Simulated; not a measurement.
Field gradients of KTaF₆ from run to run

Cell of run 1: a computed structure from the Materials Project (it need not be an observed phase).

```cif
data_KTaF6
_symmetry_space_group_name_H-M 'P-4c2'
_symmetry_Int_Tables_number 116
_cell_length_a 5.2887
_cell_length_b 5.2887
_cell_length_c 9.9723
_cell_angle_alpha 90.000
_cell_angle_beta 90.000
_cell_angle_gamma 90.000
loop_
_atom_site_label
_atom_site_type_symbol
_atom_site_symmetry_multiplicity
_atom_site_Wyckoff_symbol
_atom_site_fract_x
_atom_site_fract_y
_atom_site_fract_z
K K 2 c 0.0000 0.0000 0.0000
Ta Ta 2 b 0.5000 0.5000 0.2500
F5 F 4 e 0.2418 0.2418 0.2500
F9 F 8 j 0.3072 0.6724 0.1141
```

One atom of each set is listed.

All runs are DFT with the program (plane waves and PAW, scalar-relativistic unless spin–orbit coupling is named, Γ-centred meshes, Fermi–Dirac smearing where given) in this cell.

Run 1: PBE, atoms as given; 420 eV, 4×4×2 k-points, smearing 0.02 eV.
Run 2: r2SCAN, atoms as given; 500 eV, 4×4×2 k-points, smearing 0.02 eV.
Run 3: PBE with spin–orbit coupling, atoms as given; 420 eV, 4×4×2 k-points, smearing 0.02 eV.
Run 4: PBE, gradients read without the response of the cores, atoms as given; 420 eV, 4×4×2 k-points, smearing 0.02 eV.

Q: What does each run give, and what moves the gradients most?

A: 

```tsv
run	Ta V_zz (η)	F5 V_zz (η)	F9 V_zz (η)
1	-1.87 (0.39)	4.26 (0.47)	4.81 (0.07)
2	-1.82 (0.19)	4.47 (0.46)	4.96 (0.07)
3	-1.88 (0.41)	4.32 (0.46)	4.87 (0.07)
4	-1.68 (0.29)	4.38 (0.47)	4.94 (0.07)
```

V_zz in 10²¹ V/m²; 3 of the 4 sets of like atoms are followed. Against run 1, the gradient tensors on these sites move by at most 0.21 in run 2 (Ta), 0.06 in run 3 (F5), 0.22 in run 4 (Ta). Taken one at a time, the response of the cores moves the tensors on these sites by up to 0.22 (largest principal value of the change, on Ta), the functional (r2SCAN with its higher cutoff) by 0.21 (Ta), spin–orbit coupling by 0.06 (F5).

With these PAW files V_zz is typically within 2 to 3 % of all-electron values, but misses above 10 % occur on Ta. In run 2 the atoms aren't at the calculated equilibrium (largest force 0.61 eV/Å).

Time and hardware: 4 timed runs behind this (inputs of 16 atoms) took 20 s to 3.1 min of wall time each, on one thread of Intel Xeon Platinum 8375C (Ice Lake). Launch command: `dft run input.yaml --threads 1 --pin off --max-ram 2560MiB --backend cpu --events-out ev --progress --plain --runs-dir out`. The hosts were shared, so the times are rough. The program was a development build.
